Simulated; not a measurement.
MgBr2, CdI2 type, relaxed with r2SCAN+rVV10, was run under altered settings. All numbers are computed, without spin polarisation but where a row says otherwise.

```yaml
crystal:
  lattice:
    - [3.82742, 0.00000, 0.00000]
    - [-1.91371, 3.31464, 0.00000]
    - [0.00000, 0.00000, 6.26934]
  atoms:
    - { symbol: Mg, position: [0.00000, 0.00000, 0.00000] }
    - { symbol: Br, position: [0.33333, 0.66667, 0.23923] }
    - { symbol: Br, position: [0.66667, 0.33333, 0.76077] }
```

The base run's other keys:
```yaml
kpoints:
  mp_grid: { grid: [6, 6, 4] }
hamiltonian:
  xc: pbe
scf:
  occupations: { method: fixed }
  n_extra_bands: 4
```

It takes 6 iterations with 1545 plane waves at 420 eV and 24 k points, and leaves a mean stress of +1.74 GPa. The gap over this mesh is 4.363 eV.

Outcomes, with energy and stress as changes against the base:

| setting | outcome | ΔF (meV/atom) | Δ mean stress (GPa) | gap on the mesh (eV) | iterations |
| --- | --- | --- | --- | --- | --- |
| scf.mixing.beta: 1.9 | refused | – | – | – | – |
| hamiltonian.dispersion: rvv10 | refused | – | – | – | – |
| basis.ecutwfc: 200 | converged, warned | +1183 | -0.04 | 4.542 | 6 |
| scf.occupations: gaussian 0.5 | converged | 0.0 | 0.00 | 4.363 | 6 |
| kpoints.mp_grid.grid: [3, 3, 3] | converged | +30 | +0.48 | 4.353 | 6 |
| basis.ecutwfc: 300 | converged, warned | +21 | -0.01 | 4.372 | 6 |
| scf.occupations: cold 1.5 | converged | 0.0 | 0.00 | 4.363 | 12 |
| scf.mixing.ndim: 2 | converged | 0.0 | 0.00 | 4.363 | 6 |
| scf.n_bands: 12 | refused | – | – | – | – |
| scf.convergence.dr2_threshold: 0.0001 | converged, warned | 0.0 | 0.0 | 4.363 | 6 |
| basis.ecutrho_ratio: 1 | converged, warned | -31 | +1.69 | 4.359 | 6 |
| hamiltonian.xc: r2scan (cutoff then 500 eV) | converged | – | -1.06 | 5.203 | 6 |
| hamiltonian.xc: scan | refused | – | – | – | – |

A dash marks a value that wasn't obtained or can't be compared. Stress is positive in compression.

- scf.mixing.beta: 1.9. The input is refused before any iteration. Error: invalid value for `scf.mixing.beta`: must be finite and in (0, 1]; got 1.9
- hamiltonian.dispersion: rvv10. The input is refused before any iteration. Error: inconsistent input (hamiltonian.dispersion, hamiltonian.xc): `dispersion: rvv10` has no transferable b for PBE exchange — Sabatini et al. (2013) fitted b=6.3 to rPW86, and the PBE refits of Peng & Perdew (2017) are task-dependent (b=6.6 S22 / b=10.0 layered). Use `xc: {exchange: rpw86, correlation […]
- basis.ecutwfc: 200. 537 plane waves in place of 1545. The free energy moves by +1183 meV an atom, the mean stress by -0.04 GPa and the gap on the mesh by +0.179 eV (to 4.542). The basis is too small: these are errors of the cutoff. Warned: cutoff below recommended.
- kpoints.mp_grid.grid: [3, 3, 3]. The free energy moves by +30 meV an atom, the mean stress by +0.48 GPa and the gap on the mesh by -0.010 eV (to 4.353). The mesh is too coarse.
- basis.ecutwfc: 300. 953 plane waves in place of 1545. The free energy moves by +21 meV an atom, the mean stress by -0.01 GPa and the gap on the mesh by +0.009 eV (to 4.372). The basis is too small: these are errors of the cutoff. Warned: cutoff below recommended.
- scf.n_bands: 12. It is rejected at once. Error: YAML parse error: line 17 column 3: unknown field `n_bands`, expected one of max_iter, algorithm, n_extra_bands, self_checks, convergence, lower_state_search, omitted_lower_state_checks, lower_solution_reach, mixing, occupations, eigensolver, initial_density, exx
- scf.convergence.dr2_threshold: 0.0001. It converges in 6 iterations, as the base does. Even so loose a threshold leaves the results unchanged here, which can't be counted on. Warned: force scf threshold loose, stress scf threshold loose.
- basis.ecutrho_ratio: 1. The free energy moves by -31 meV an atom, the mean stress by +1.69 GPa and the gap on the mesh by -0.004 eV (to 4.359). A density grid this coarse aliases the density, so the change is an error. Warned: cutoff below recommended.
- hamiltonian.xc: r2scan. The cutoff follows the functional, from 420 to 500 eV. The mean stress moves by -1.06 GPa and the gap on the mesh by +0.840 eV (to 5.203). It's another functional on the same cell, so totals aren't comparable.
- hamiltonian.xc: scan. The input is refused before any iteration. Error: YAML parse error: line 13 column 7: hamiltonian.xc: unknown variant `scan`, expected one of […]

Within 1 meV an atom, 0.1 GPa and 0.005 eV of the base stay: scf.occupations: gaussian 0.5; scf.occupations: cold 1.5; scf.mixing.ndim: 2; scf.convergence.dr2_threshold: 0.0001.

Spin-orbit coupling is left out.
